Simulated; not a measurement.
## rocksalt-structured LaSe: a workflow

**What was measured.** A cell as deposited of cubic LaSe (space group Fm-3m), temperature not stated, from the Crystallography Open Database (1969), has a = 6.044 Å and 27.60 Å³/atom.

Computed with an electronic-structure code (plane waves, PAW, 420 eV cutoff): HSE06, scalar-relativistic, no spin polarisation, 6×6×6 k-mesh, Gaussian smearing of 0.05 eV. The datasets are the program's generated set soft_2.

The start was a prototype's sites filled with these elements; the Crystallography Open Database holds the compound in this structure.

The start, 1 % over the database's volume:

```
La Se
1.0
     0.00000    3.03405    3.03405
     3.03405    0.00000    3.03405
     3.03405    3.03405    0.00000
La Se
1 1
Cartesian
  3.0340 3.0340 3.0340
  0.0000 0.0000 0.0000
```

The runs in order:

```tsv
run	level	k-mesh	kind	V (Å³/atom)	P (GPa)	E − E(final) (meV/atom)	gap on the mesh (eV)
1	PBE	6×6×6	fixed cell	27.93	1.3	–	metal
2	PBE	6×6×6	fixed cell	28.17	0.7	–	metal
3	PBE	6×6×6	fixed cell	28.43	0.0	–	metal
4	HSE06	6×6×6	fixed cell	28.43	-1.1	1.4	metal
5	HSE06	6×6×6	fixed cell	28.23	-0.6	0.4	metal
6	HSE06	6×6×6	fixed cell	28.01	0.0	0.0	metal
```

The volume is at zero pressure for this level.

The final structure (symmetry read at 0.01 Å). The structure is cubic, space group Fm-3m (No. 225). Conventional cell: a = 6.074 Å, b = 6.074 Å, c = 6.074 Å, α = 90.00°, β = 90.00°, γ = 90.00°. Around La (site symmetry m-3m) lie 6 Se at 3.04 Å. Se (site symmetry m-3m) has 6 La at 3.04 Å as nearest neighbours. (Neighbours are counted to 15 % beyond the shortest distance.)

- At the final geometry the gap, band path included, is zero (metallic).
- The equation of state gives B0 = 75 GPa and B0′ = 4.5.
- The runs in the table took roughly 3 core-minutes.

**Reading the result.**

With 27 valence electrons in the calculation's cell and no magnetic order, the bands, two electrons each, can't all be full or empty: band theory demands a metal. (Only strong correlation, outside this picture, could make a Mott insulator of it.) A formal count (La³⁺, Se²⁻) leaves 1 electron a formula unit beyond the anions' closed shells. It goes into the bands above the anion p states, which fits the metal found.

**Against experiment.** HSE06 gives 6.074 Å and 28.01 Å³/atom, +1.5 % in volume (+0.5 % in length) from the database's cell. The static lattice lacks zero-point motion and thermal expansion, roughly 0.6 to 1.5 % in volume at 300 K (room temperature assumed) by Grüneisen's rule, γ·3k_BT/(B0·V0) with γ of 1 to 2.5, so this level's own overestimate is larger than the figure, nearer 2.1 to 3.0 %.

Spin–orbit coupling, which matters for such heavy elements, is left out. Spin polarisation wasn't tried. Pressures of hybrids are less tightly converged. For a metal under a hybrid functional this mesh is coarse.
